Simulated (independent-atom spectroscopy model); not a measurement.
**Data sheet for LiCa₄B₃N₆ from an independent-atom model**

Density 2.616 g/cm³ (from a cell in the Crystallography Open Database); formula mass 284 g/mol; mass fractions Li 2.4 %, Ca 56.5 %, B 11.4 %, N 29.6 %.

**Microprobe k-ratios.** Simulated microprobe data: single-scattering Monte Carlo (8000 tracks, Dirac elastic cross sections, Joy-Luo stopping), k-ratios against notional pure-element standards, absorption on the way out, no fluorescence or Coster-Kronig feeding. H to Be give no line. Absorption of lines under 1 keV comes from tables that are poor there, so their k-ratios are uncertain by tens of per cent; lines near an edge of the matrix are ill-defined too.

Beam 15 keV at normal incidence, take-off angle 40°.

| line | mass share (%) | k-ratio | k / mass fraction | escaping fraction | mean depth (nm) |
| --- | --- | --- | --- | --- | --- |
| Ca Kα | 56.5 | 0.534 | 0.95 | 0.97 | 600 |
| B Kα | 11.4 | 0.0537 | 0.47 | 0.12 | 760 |
| N Kα | 29.6 | 0.0335 | 0.11 | 0.06 | 750 |

**Electron backscattering and penetration.** Simulated by single-scattering Monte Carlo in a thick homogeneous target (6000 tracks per energy, so values carry statistical noise): Dirac partial-wave elastic cross sections of free atoms and continuous slowing down by the Joy-Luo formula, without straggling or secondary electrons. Tracks are followed down to 3 % of the beam energy or 100 eV, whichever is larger.

Beam tilt 0° from the normal.

```
beam (keV)  backscatter coefficient  mean exit energy / beam energy  depth holding 99 % of tracks (nm)  median deposition depth (nm)  radius holding 90 % of exits (nm)
         3                     0.17                            0.62                                130                            49                                 74
         7                     0.15                            0.62                                540                           200                                320
        20                     0.16                            0.61                               3200                          1200                               2000
```

Timing: of two timed runs behind this (inputs of 14 atoms), the shorter took 0.66 s of wall time and the longer 0.93 s, on one thread of Intel Xeon at 2.6 GHz (Ice Lake). The hosts were shared with other jobs.
